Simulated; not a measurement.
The system is HfPRu.

```
Hf Ru P
1.0
     6.39821    0.00000    0.00000
    -3.19910    5.54101    0.00000
     0.00000    0.00000    3.76749
Hf Ru P
3 3 3
Direct
  0.58351 0.00000 0.50000
  0.41649 0.41649 0.50000
  0.00000 0.58351 0.50000
  0.00000 0.24640 0.00000
  0.75360 0.75360 0.00000
  0.24640 0.00000 0.00000
  0.00000 0.00000 0.50000
  0.33333 0.66667 0.00000
  0.66667 0.33333 0.00000
```

The cell comes from a database or a generator and needn't be the stable form of this composition.

Base run:

- Program: an electronic-structure code
- Functional: PBEsol
- Potentials or basis: built-in PAW
- Cutoff: 420 eV (not typed: the program's choice for these potentials)
- k mesh: 5 × 5 × 7
- Occupations: fermi-dirac, width 0.05 eV
- Spin: no spin polarisation
- Hubbard terms: Hf d U = 4 eV, Ru d U = 4 eV

Its results: band gap on the k mesh none (metal or under the smearing width); pressure 1.1 GPa; largest force 0.355 eV/Å.

Q: The run is repeated on the same cell with these changes: hubbard terms from Hf d U = 4 eV, Ru d U = 4 eV to Hf d U = 2 eV, Ru d U = 2 eV. What comes out?

A: Band gap on the k mesh none (metal or under the smearing width); pressure -1.3 GPa; largest force 0.080 eV/Å.

Caveats: U without spin polarisation on a metal has little footing; the PAW data sets come from PBE, with cores solved anew for the run's functional, which leaves a small shift of forces and pressure; the U is typed as a test and isn't derived for this compound; the density of states is complete only up to the lowest level of the last band computed.

Cost: of two timed runs behind this (inputs of 9 atoms), the shorter took 36 s of wall time and the longer 37 s, on 4 threads of Arm Neoverse V2. Launch command: `dft run input.yaml --threads 4 --pin off --max-ram 11264MiB --backend cpu --events-out ev --progress --plain --runs-dir out`. The hosts were shared, and the program was a development build.
